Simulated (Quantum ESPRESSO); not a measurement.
# CdSe (F-43m) in Quantum ESPRESSO: further runs, part 2 of 3

Quantum ESPRESSO 7.5. The steps go on from the part before.

### Step 3. Berry-phase polarisation, PBEsol

Contents of pw.in:

```
&CONTROL
  calculation = 'scf'
  prefix = 'pwscf'
  outdir = './tmp'
  pseudo_dir = './pseudo'
  tprnfor = .true.
  tstress = .true.
  disk_io = 'low'
  verbosity = 'high'
/
&SYSTEM
  ibrav = 0
  nat = 2
  ntyp = 2
  ecutwfc = 45
  ecutrho = 360
  nbnd = 15
  occupations = 'smearing'
  smearing = 'fd'
  degauss = 0.00367493
/
&ELECTRONS
  conv_thr = 4d-10
  electron_maxstep = 120
  mixing_beta = 0.5
  mixing_ndim = 4
/
ATOMIC_SPECIES
Cd   112.4140 cd_pbesol_v1.uspp.F.UPF
Se    78.9710 se_pbesol_v1.uspp.F.UPF
CELL_PARAMETERS angstrom
   0.0000000000    3.0702711986    3.0702711986
   3.0702711986    0.0000000000    3.0702711986
   3.0702711986    3.0702711986    0.0000000000
ATOMIC_POSITIONS crystal
Cd     0.0000000000    0.0000000000    0.0000000000
Se     0.2500000000    0.2500000000    0.2500000000
K_POINTS automatic
7 7 7 0 0 0
```

Contents of relax.in:

```
&CONTROL
  calculation = 'vc-relax'
  prefix = 'pwscf'
  outdir = './tmp'
  pseudo_dir = './pseudo'
  tprnfor = .true.
  tstress = .true.
  disk_io = 'low'
  verbosity = 'high'
  nstep = 40
  forc_conv_thr = 0.0001
  etot_conv_thr = 1d-06
/
&SYSTEM
  ibrav = 0
  nat = 2
  ntyp = 2
  ecutwfc = 45
  ecutrho = 360
  nbnd = 15
  occupations = 'smearing'
  smearing = 'fd'
  degauss = 0.00367493
/
&ELECTRONS
  conv_thr = 4d-10
  electron_maxstep = 120
  mixing_beta = 0.5
  mixing_ndim = 4
/
&IONS
  ion_dynamics = 'bfgs'
/
&CELL
  cell_dynamics = 'bfgs'
  press = 0
  press_conv_thr = 0.2
/
ATOMIC_SPECIES
Cd   112.4140 cd_pbesol_v1.uspp.F.UPF
Se    78.9710 se_pbesol_v1.uspp.F.UPF
CELL_PARAMETERS angstrom
   0.0000000000    3.0702711986    3.0702711986
   3.0702711986    0.0000000000    3.0702711986
   3.0702711986    3.0702711986    0.0000000000
ATOMIC_POSITIONS crystal
Cd     0.0000000000    0.0000000000    0.0000000000
Se     0.2500000000    0.2500000000    0.2500000000
K_POINTS automatic
7 7 7 0 0 0
```

Contents of scf2.in:

```
&CONTROL
  calculation = 'scf'
  prefix = 'pwscf'
  outdir = './tmp'
  pseudo_dir = './pseudo'
  tprnfor = .true.
  tstress = .true.
  disk_io = 'low'
  verbosity = 'high'
/
&SYSTEM
  ibrav = 0
  nat = 2
  ntyp = 2
  ecutwfc = 45
  ecutrho = 360
  nbnd = 15
  occupations = 'fixed'
/
&ELECTRONS
  conv_thr = 1d-11
  electron_maxstep = 120
  mixing_beta = 0.5
  mixing_ndim = 4
  startingpot = 'file'
  startingwfc = 'file'
/
ATOMIC_SPECIES
Cd   112.4140 cd_pbesol_v1.uspp.F.UPF
Se    78.9710 se_pbesol_v1.uspp.F.UPF
CELL_PARAMETERS angstrom
   0.0000000000    3.0446821835    3.0446821835
   3.0446821835    0.0000000000    3.0446821835
   3.0446821835    3.0446821835    0.0000000000
ATOMIC_POSITIONS crystal
Cd     0.0000000000    0.0000000000    0.0000000000
Se     0.2500000000    0.2500000000    0.2500000000
K_POINTS automatic
7 7 7 0 0 0
```

Contents of berry1.in:

```
&CONTROL
  calculation = 'nscf'
  prefix = 'pwscf'
  outdir = './tmp'
  pseudo_dir = './pseudo'
  disk_io = 'low'
  verbosity = 'high'
  lberry = .true.
  gdir = 1
  nppstr = 14
/
&SYSTEM
  ibrav = 0
  nat = 2
  ntyp = 2
  ecutwfc = 45
  ecutrho = 360
  occupations = 'fixed'
  nosym = .true.
/
&ELECTRONS
  conv_thr = 1d-09
  electron_maxstep = 120
  mixing_beta = 0.5
  mixing_ndim = 4
  diago_david_ndim = 4
  startingwfc = 'random'
/
ATOMIC_SPECIES
Cd   112.4140 cd_pbesol_v1.uspp.F.UPF
Se    78.9710 se_pbesol_v1.uspp.F.UPF
CELL_PARAMETERS angstrom
   0.0000000000    3.0446821835    3.0446821835
   3.0446821835    0.0000000000    3.0446821835
   3.0446821835    3.0446821835    0.0000000000
ATOMIC_POSITIONS crystal
Cd     0.0000000000    0.0000000000    0.0000000000
Se     0.2500000000    0.2500000000    0.2500000000
K_POINTS automatic
14 7 7 0 0 0
```

Contents of berry2.in:

```
&CONTROL
  calculation = 'nscf'
  prefix = 'pwscf'
  outdir = './tmp'
  pseudo_dir = './pseudo'
  disk_io = 'low'
  verbosity = 'high'
  lberry = .true.
  gdir = 2
  nppstr = 14
/
&SYSTEM
  ibrav = 0
  nat = 2
  ntyp = 2
  ecutwfc = 45
  ecutrho = 360
  occupations = 'fixed'
  nosym = .true.
/
&ELECTRONS
  conv_thr = 1d-09
  electron_maxstep = 120
  mixing_beta = 0.5
  mixing_ndim = 4
  diago_david_ndim = 4
  startingwfc = 'random'
/
ATOMIC_SPECIES
Cd   112.4140 cd_pbesol_v1.uspp.F.UPF
Se    78.9710 se_pbesol_v1.uspp.F.UPF
CELL_PARAMETERS angstrom
   0.0000000000    3.0446821835    3.0446821835
   3.0446821835    0.0000000000    3.0446821835
   3.0446821835    3.0446821835    0.0000000000
ATOMIC_POSITIONS crystal
Cd     0.0000000000    0.0000000000    0.0000000000
Se     0.2500000000    0.2500000000    0.2500000000
K_POINTS automatic
7 14 7 0 0 0
```

Contents of berry3.in:

```
&CONTROL
  calculation = 'nscf'
  prefix = 'pwscf'
  outdir = './tmp'
  pseudo_dir = './pseudo'
  disk_io = 'low'
  verbosity = 'high'
  lberry = .true.
  gdir = 3
  nppstr = 14
/
&SYSTEM
  ibrav = 0
  nat = 2
  ntyp = 2
  ecutwfc = 45
  ecutrho = 360
  occupations = 'fixed'
  nosym = .true.
/
&ELECTRONS
  conv_thr = 1d-09
  electron_maxstep = 120
  mixing_beta = 0.5
  mixing_ndim = 4
  diago_david_ndim = 4
  startingwfc = 'random'
/
ATOMIC_SPECIES
Cd   112.4140 cd_pbesol_v1.uspp.F.UPF
Se    78.9710 se_pbesol_v1.uspp.F.UPF
CELL_PARAMETERS angstrom
   0.0000000000    3.0446821835    3.0446821835
   3.0446821835    0.0000000000    3.0446821835
   3.0446821835    3.0446821835    0.0000000000
ATOMIC_POSITIONS crystal
Cd     0.0000000000    0.0000000000    0.0000000000
Se     0.2500000000    0.2500000000    0.2500000000
K_POINTS automatic
7 7 14 0 0 0
```

Potentials or basis: GBRV 1.5 PBEsol.

Command:

```bash
OMP_NUM_THREADS=1 pw.x -in pw.in > pw.out
OMP_NUM_THREADS=1 pw.x -in relax.in > relax.out
OMP_NUM_THREADS=1 pw.x -in scf2.in > scf2.out
OMP_NUM_THREADS=1 pw.x -in berry1.in > berry1.out
OMP_NUM_THREADS=1 pw.x -in berry2.in > berry2.out
OMP_NUM_THREADS=1 pw.x -in berry3.in > berry3.out
```

pw.out:

```text
This program is part of the open-source Quantum ESPRESSO suite
     for quantum simulation of materials; please cite
[... 9 lines left out ...]
     --------------------
     sticks:   dense  smooth     PW     G-vecs:    dense   smooth      PW
[... 731 lines left out ...]
                                0.00   8563.37     -0.00
                               -0.00     -0.00   8563.37

     local   stress (kbar)   -201.32      0.00      0.00
                                0.00   -201.32      0.00
                                0.00      0.00   -201.32

     nonloc. stress (kbar)    954.37      0.00      0.00
                                0.00    954.37      0.00
                                0.00      0.00    954.37

     hartree stress (kbar)   4288.88      0.00      0.00
                                0.00   4288.88      0.00
                                0.00      0.00   4288.88

     exc-cor stress (kbar)  15244.00      0.00     -0.00
                                0.00  15244.00     -0.00
                               -0.00     -0.00  15244.00

     corecor stress (kbar) -18684.38     -0.00      0.00
                               -0.00 -18684.38     -0.00
                                0.00     -0.00 -18684.38

     ewald   stress (kbar) -10177.01      0.00      0.00
                                0.00 -10177.01      0.00
                                0.00      0.00 -10177.01

     hubbard stress (kbar)      0.00      0.00      0.00
                                0.00      0.00      0.00
                                0.00      0.00      0.00

     DFT-D   stress (kbar)      0.00      0.00      0.00
                                0.00      0.00      0.00
                                0.00      0.00      0.00

     XDM     stress (kbar)      0.00      0.00      0.00
                                0.00      0.00      0.00
                                0.00      0.00      0.00

     dft-nl  stress (kbar)      0.00      0.00      0.00
                                0.00      0.00      0.00
                                0.00      0.00      0.00

     TS-vdW  stress (kbar)      0.00      0.00      0.00
                                0.00      0.00      0.00
                                0.00      0.00      0.00

     MDB     stress (kbar)      0.00      0.00      0.00
                                0.00      0.00      0.00
                                0.00      0.00      0.00

     3D-RISM stress (kbar)      0.00      0.00      0.00
                                0.00      0.00      0.00
                                0.00      0.00      0.00

=------------------------------------------------------------------------------=
   JOB DONE.
=------------------------------------------------------------------------------=
```

It took 6.9 min on 1 thread of Arm Neoverse V2, shared host; peak memory 0.2 GiB.

Results:

- Free energy: -2147.9508 eV
- Relaxed volume: 28.22 Å³/atom
- Relaxed cell: a = 4.306 Å, b = 4.306 Å, c = 4.306 Å, α = 60.00°, β = 60.00°, γ = 60.00°
- Space group after relaxing (to 0.05 Å): F-43m (No. 216)
- Pressure after relaxing: 0.0 GPa
- Band gap on the k mesh: 0.44 eV, direct

Step by step:
```tsv
step	energy change (eV)	largest force (eV/Å)	pressure (GPa)	volume (Å³)
1	0.0000	0.0000	-1.21	57.88
2	-0.0024	0.0000	-0.93	57.53
3	-0.0047	0.0000	-0.48	57.00
4	-0.0055	0.0000	0.01	56.43
5	-0.0055	0.0000	0.00	56.45
```

Final structure:
```
Cd Se
1.0
     0.00000    3.04468    3.04468
     3.04468    0.00000    3.04468
     3.04468    3.04468    0.00000
Cd Se
1 1
Direct
  0.00000 0.00000 0.00000
  0.25000 0.25000 0.25000
```

Levels at points of the mesh, in eV from the valence-band top:
| k point | band 5 | band 6 | band 7 | band 8 | band 9 | band 10 | band 11 | band 12 | band 13 | band 14 |
| --- | --- | --- | --- | --- | --- | --- | --- | --- | --- | --- |
| (0.00, 0.00, 0.00) | -7.51 | -7.51 | 0.00 | 0.00 | 0.00 | 0.44 | 5.84 | 5.84 | 5.84 | 9.55 |

Berry-phase polarisation along the lattice vectors (C/m²): -0.610, -0.610, -0.610; quanta: 2.444, 2.444, 2.444

Berry phases in units of 2π:
```tsv
direction	ionic	electronic	their sum is defined modulo
a1	-0.500	0.001	2
a2	-0.500	0.001	2
a3	-0.500	0.001	2
```

Caveat: the gap on the mesh is small and may close between mesh points, in which case fixed occupations spoil the response.

### Step 4. Berry-phase polarisation, LDA (atoms moved at random, drawn with an rms of 0.15 Å)

Contents of pw.in:

```
&CONTROL
  calculation = 'scf'
  prefix = 'pwscf'
  outdir = './tmp'
  pseudo_dir = './pseudo'
  tprnfor = .true.
  tstress = .true.
  disk_io = 'low'
/
&SYSTEM
  ibrav = 0
  celldm(1) = 8
  nat = 2
  ntyp = 2
  ecutwfc = 45
  ecutrho = 360
  nbnd = 15
  occupations = 'smearing'
  smearing = 'fd'
  degauss = 0.00367493
/
&ELECTRONS
  conv_thr = 4d-10
  electron_maxstep = 120
  mixing_beta = 0.2
/
ATOMIC_SPECIES
Cd   112.4140 cd_lda_v1.uspp.F.UPF
Se    78.9710 se_lda_v1.uspp.F.UPF
CELL_PARAMETERS alat
  0.0000000000000   0.7252464617101   0.7252464617101
  0.7252464617101   0.0000000000000   0.7252464617101
  0.7252464617101   0.7252464617101   0.0000000000000
ATOMIC_POSITIONS crystal
Cd     0.0231250000   -0.0200290000    0.0548400000
Se     0.2776060000    0.2132320000    0.2919130000
K_POINTS automatic
7 7 7 0 0 0
```

Contents of scf2.in:

```
&CONTROL
  calculation = 'scf'
  prefix = 'pwscf'
  outdir = './tmp'
  pseudo_dir = './pseudo'
  tprnfor = .true.
  tstress = .true.
  disk_io = 'low'
/
&SYSTEM
  ibrav = 0
  celldm(1) = 8
  nat = 2
  ntyp = 2
  ecutwfc = 45
  ecutrho = 360
  nbnd = 15
  occupations = 'fixed'
/
&ELECTRONS
  conv_thr = 1d-11
  electron_maxstep = 120
  mixing_beta = 0.2
  startingpot = 'file'
  startingwfc = 'file'
/
ATOMIC_SPECIES
Cd   112.4140 cd_lda_v1.uspp.F.UPF
Se    78.9710 se_lda_v1.uspp.F.UPF
CELL_PARAMETERS alat
  0.0000000000000   0.7252464617101   0.7252464617101
  0.7252464617101   0.0000000000000   0.7252464617101
  0.7252464617101   0.7252464617101   0.0000000000000
ATOMIC_POSITIONS crystal
Cd     0.0231250000   -0.0200290000    0.0548400000
Se     0.2776060000    0.2132320000    0.2919130000
K_POINTS automatic
7 7 7 0 0 0
```

Contents of berry1.in:

```
&CONTROL
  calculation = 'nscf'
  prefix = 'pwscf'
  outdir = './tmp'
  pseudo_dir = './pseudo'
  disk_io = 'low'
  lberry = .true.
  gdir = 1
  nppstr = 14
/
&SYSTEM
  ibrav = 0
  celldm(1) = 8
  nat = 2
  ntyp = 2
  ecutwfc = 45
  ecutrho = 360
  occupations = 'fixed'
  nosym = .true.
/
&ELECTRONS
  conv_thr = 1d-09
  electron_maxstep = 120
  mixing_beta = 0.2
  diago_david_ndim = 4
  startingwfc = 'random'
/
ATOMIC_SPECIES
Cd   112.4140 cd_lda_v1.uspp.F.UPF
Se    78.9710 se_lda_v1.uspp.F.UPF
CELL_PARAMETERS alat
  0.0000000000000   0.7252464617101   0.7252464617101
  0.7252464617101   0.0000000000000   0.7252464617101
  0.7252464617101   0.7252464617101   0.0000000000000
ATOMIC_POSITIONS crystal
Cd     0.0231250000   -0.0200290000    0.0548400000
Se     0.2776060000    0.2132320000    0.2919130000
K_POINTS automatic
14 7 7 0 0 0
```

Contents of berry2.in:

```
&CONTROL
  calculation = 'nscf'
  prefix = 'pwscf'
  outdir = './tmp'
  pseudo_dir = './pseudo'
  disk_io = 'low'
  lberry = .true.
  gdir = 2
  nppstr = 14
/
&SYSTEM
  ibrav = 0
  celldm(1) = 8
  nat = 2
  ntyp = 2
  ecutwfc = 45
  ecutrho = 360
  occupations = 'fixed'
  nosym = .true.
/
&ELECTRONS
  conv_thr = 1d-09
  electron_maxstep = 120
  mixing_beta = 0.2
  diago_david_ndim = 4
  startingwfc = 'random'
/
ATOMIC_SPECIES
Cd   112.4140 cd_lda_v1.uspp.F.UPF
Se    78.9710 se_lda_v1.uspp.F.UPF
CELL_PARAMETERS alat
  0.0000000000000   0.7252464617101   0.7252464617101
  0.7252464617101   0.0000000000000   0.7252464617101
  0.7252464617101   0.7252464617101   0.0000000000000
ATOMIC_POSITIONS crystal
Cd     0.0231250000   -0.0200290000    0.0548400000
Se     0.2776060000    0.2132320000    0.2919130000
K_POINTS automatic
7 14 7 0 0 0
```

Contents of berry3.in:

```
&CONTROL
  calculation = 'nscf'
  prefix = 'pwscf'
  outdir = './tmp'
  pseudo_dir = './pseudo'
  disk_io = 'low'
  lberry = .true.
  gdir = 3
  nppstr = 14
/
&SYSTEM
  ibrav = 0
  celldm(1) = 8
  nat = 2
  ntyp = 2
  ecutwfc = 45
  ecutrho = 360
  occupations = 'fixed'
  nosym = .true.
/
&ELECTRONS
  conv_thr = 1d-09
  electron_maxstep = 120
  mixing_beta = 0.2
  diago_david_ndim = 4
  startingwfc = 'random'
/
ATOMIC_SPECIES
Cd   112.4140 cd_lda_v1.uspp.F.UPF
Se    78.9710 se_lda_v1.uspp.F.UPF
CELL_PARAMETERS alat
  0.0000000000000   0.7252464617101   0.7252464617101
  0.7252464617101   0.0000000000000   0.7252464617101
  0.7252464617101   0.7252464617101   0.0000000000000
ATOMIC_POSITIONS crystal
Cd     0.0231250000   -0.0200290000    0.0548400000
Se     0.2776060000    0.2132320000    0.2919130000
K_POINTS automatic
7 7 14 0 0 0
```

Potentials or basis: GBRV 1.5 LDA.

Command:

```bash
OMP_NUM_THREADS=1 pw.x -in pw.in > pw.out
OMP_NUM_THREADS=1 pw.x -in scf2.in > scf2.out
OMP_NUM_THREADS=1 pw.x -in berry1.in > berry1.out
OMP_NUM_THREADS=1 pw.x -in berry2.in > berry2.out
OMP_NUM_THREADS=1 pw.x -in berry3.in > berry3.out
```

pw.out:

```text
This program is part of the open-source Quantum ESPRESSO suite
     for quantum simulation of materials; please cite
[... 6 lines left out ...]
     --------------------
     sticks:   dense  smooth     PW     G-vecs:    dense   smooth      PW
     Sum        1663     847    253                45071    16049    2685

     Using Slab Decomposition

     bravais-lattice index     =            0
     lattice parameter (alat)  =       8.0000  a.u.
     unit-cell volume          =     390.6221 (a.u.)^3
     number of atoms/cell      =            2
     number of atomic types    =            2
     number of electrons       =        18.00
     number of Kohn-Sham states=           15
     kinetic-energy cutoff     =      45.0000  Ry
     charge density cutoff     =     360.0000  Ry
     scf convergence threshold =      4.0E-10
     mixing beta               =       0.2000
     number of iterations used =            8  plain     mixing
[... 178 lines left out ...]
     iteration # 12     ecut=    45.00 Ry     beta= 0.20
     Davidson diagonalization with overlap
     ethr =  2.33E-12,  avg # of iterations =  4.2

     negative rho (up, down):  1.992E-02 0.000E+00

     End of self-consistent calculation

     Number of k-points >= 100: set verbosity='high' to print the bands.

     the Fermi energy is     4.8354 ev

!    total energy              =    -157.78242982 Ry
     estimated scf accuracy    <          2.2E-10 Ry
     smearing contrib. (-TS)   =      -0.00002410 Ry
     internal energy E=F+TS    =    -157.78240572 Ry

     The total energy is F=E-TS. E is the sum of the following terms:
     one-electron contribution =     -42.64194755 Ry
     hartree contribution      =      34.13970139 Ry
     xc contribution           =     -68.23832344 Ry
     ewald contribution        =     -81.04183612 Ry

     convergence has been achieved in  12 iterations

     negative rho (up, down):  1.992E-02 0.000E+00

     Forces acting on atoms (cartesian axes, Ry/au):

     atom    1 type  1   force =    -0.01539452   -0.00640082   -0.00771436
     atom    2 type  2   force =     0.01539452    0.00640082    0.00771436

     Total force =     0.025980     Total SCF correction =     0.000026

     Computing stress (Cartesian axis) and pressure

     negative rho (up, down):  1.992E-02 0.000E+00
          total   stress  (Ry/bohr**3)                   (kbar)     P=      -28.51
  -0.00020000   0.00004152   0.00003433          -29.42        6.11        5.05
   0.00004152  -0.00019026   0.00008388            6.11      -27.99       12.34
   0.00003433   0.00008388  -0.00019125            5.05       12.34      -28.13

=------------------------------------------------------------------------------=
   JOB DONE.
=------------------------------------------------------------------------------=
```

scf2.out:

```text
This program is part of the open-source Quantum ESPRESSO suite
     for quantum simulation of materials; please cite
[... 6 lines left out ...]
     --------------------
     sticks:   dense  smooth     PW     G-vecs:    dense   smooth      PW
     Sum        1663     847    253                45071    16049    2685
[... 173 lines left out ...]
  -0.00020080   0.00004141   0.00003428          -29.54        6.09        5.04
   0.00004141  -0.00019102   0.00008351            6.09      -28.10       12.29
   0.00003428   0.00008351  -0.00019201            5.04       12.29      -28.25

=------------------------------------------------------------------------------=
   JOB DONE.
=------------------------------------------------------------------------------=
```

Wall time 7.7 min (1 thread of Arm Neoverse V2, shared host); peak memory 0.26 GiB.

Results:

```yaml
Free_energy: -2146.7392 eV
Pressure: -2.9 GPa
Largest_force: 0.472 eV/Å
Band_gap_on_the_k_mesh: 0.22 eV, direct
```

Forces in eV/Å, atoms in the order of the input:
```
Cd  -0.396 -0.165 -0.198
Se   0.396  0.165  0.198
```

Levels at points of the mesh, in eV from the valence-band top:
| k point | band 5 | band 6 | band 7 | band 8 | band 9 | band 10 | band 11 | band 12 | band 13 | band 14 |
| --- | --- | --- | --- | --- | --- | --- | --- | --- | --- | --- |
| (0.00, 0.00, 0.00) | -7.53 | -7.52 | -0.14 | -0.03 | 0.00 | 0.22 | 5.69 | 5.71 | 5.82 | 9.27 |

Berry-phase polarisation along the lattice vectors (C/m²): -0.613, -0.553, -0.563; quanta: 2.404, 2.404, 2.404

Berry phases in units of 2π:
```
direction   ionic  electronic  their sum is defined modulo
       a1  -0.057      -0.453                            2
       a2  -0.961       0.501                            2
       a3   0.410      -0.878                            2
```

Caveat: the gap on the mesh is small and may close between mesh points, in which case fixed occupations spoil the response.

(Part 2 of 3 ends here.)
